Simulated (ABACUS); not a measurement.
Write the native input for ABACUS 3.10.1 that does the following.

| Quantity | Value |
| --- | --- |
| Task | single point |
| Functional | PBE |
| Potentials or basis | PseudoDojo NC SR 0.4.1 PBE standard |
| Cutoff | 1143 eV |
| Density cutoff | 4572 eV |
| Basis | plane waves |
| k mesh | 6 × 6 × 6 |
| Occupations | fermi-dirac, width 0.05 eV |
| Spin | no spin polarisation |
| Radial cutoff of the potentials (pseudo_rcut) | 10 bohr |
| SCF threshold on the density | 1e-08 |
| Max SCF steps | 100 |
| Eigensolver | dav |
| Mixing | broyden |
| Mixing share | 0.7 |
| Symmetry key | 1 |
| Bands | 32 |

Sc3InN:

```
In Sc N
1.0
     4.44820    0.00000    0.00000
     0.00000    4.44820    0.00000
     0.00000    0.00000    4.44820
In Sc N
1 3 1
Direct
  0.00783 0.99911 0.00153
  0.49653 0.99969 0.49883
  0.99776 0.49301 0.50084
  0.49981 0.50821 0.99095
  0.49560 0.50791 0.49327
```

The cell isn't the ideal one: atoms moved at random, drawn with an rms of 0.05 Å.

One way to write it, as run:

INPUT

```
INPUT_PARAMETERS
suffix              Sc3InN
calculation         scf
basis_type          pw
pseudo_dir          ./
symmetry            1
dft_functional      pbe
ecutwfc             84
pseudo_rcut         10
nspin               1
nbands              32
ks_solver           dav
smearing_method     fd
smearing_sigma      0.00367493
scf_thr             1e-08
scf_nmax            100
mixing_type         broyden
mixing_beta         0.7
cal_force           1
cal_stress          1
out_chg             1
out_pot             2
out_elf             1
```

STRU

```
ATOMIC_SPECIES
In 114.8180 In.upf
Sc 44.9559 Sc.upf
N 14.0070 N.upf

LATTICE_CONSTANT
1.8897261246

LATTICE_VECTORS
4.4482000000 0.0000000000 0.0000000000
0.0000000000 4.4482000000 0.0000000000
0.0000000000 0.0000000000 4.4482000000

ATOMIC_POSITIONS
Direct

In
0.0
1
0.0078330000 -0.0008900000 0.0015300000 1 1 1

Sc
0.0
3
0.4965280000 -0.0003090000 0.4988300000 1 1 1
-0.0022350000 0.4930090000 0.5008450000 1 1 1
0.4998070000 0.5082120000 -0.0090530000 1 1 1

N
0.0
1
0.4955970000 0.5079140000 0.4932650000 1 1 1
```

KPT

```
K_POINTS
0
Gamma
6 6 6 0 0 0
```

Potentials or basis: PseudoDojo NC SR 0.4.1 PBE standard, plane waves.

Command:

```console
$ OMP_NUM_THREADS=1 mpirun -np 4 abacus > log
```

It gave:

```json
{
 "Pressure": "1.7 GPa",
 "Largest force": "0.425 eV/Å",
 "Band gap on the k mesh": "none (metal or under the smearing width)"
}
```

Caveat: there are fewer bands than atomic start orbitals, so a level may be missed at k points of high symmetry.

Wall time 95 s on 4 MPI ranks on AMD EPYC 9R45 96-Core Processor (Zen 5), with other jobs on the host, peak memory 0.8 GiB a rank.
